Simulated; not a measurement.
Theory: DFT PBE, scalar-relativistic, plane waves, PAW, and for the lanthanide a 4f-in-core norm-conserving potential. Settings: cutoff 690 eV, Γ-centred meshes spaced at most about 0.3 Å⁻¹, and about 0.25 Å⁻¹ or finer for metals (2π included), Gaussian smearing. No spin polarisation.

These are static total energies at zero pressure.

Two relaxed structures of Ho2C:

1. Space group P-6m2 (No. 187), hexagonal, a = 3.496 Å, c = 6.262 Å. Ho is surrounded by 3 C at 2.47 Å, 1 Ho at 2.84 Å and 7 Ho at 3.43–3.50 Å; C is surrounded by 6 Ho at 2.47 Å.

2. Space group R-3m (No. 166), trigonal, a = 3.559 Å, c = 18.296 Å. Ho is surrounded by 3 C at 2.45 Å, 9 Ho at 3.37–3.56 Å and 3 Ho at 4.00 Å; around C lie 6 Ho at 2.45 Å.

Problem. Which is lower in energy, and by how much?

Solution. Cell 2 is lower, by 0.34 eV/atom. Cell 1 has space group P-6m2 (No. 187), 22.1 Å³/atom and no gap on its mesh; cell 2 has the anti-cadmium chloride type, space group R-3m (No. 166), 22.3 Å³/atom and no gap. Origin: cell 1, invented; cell 2, reached from a Materials Project cell.

Cells relaxed within their symmetry can be saddle points.

The lanthanide is trivalent by construction, without f bands, f moments or other valences.
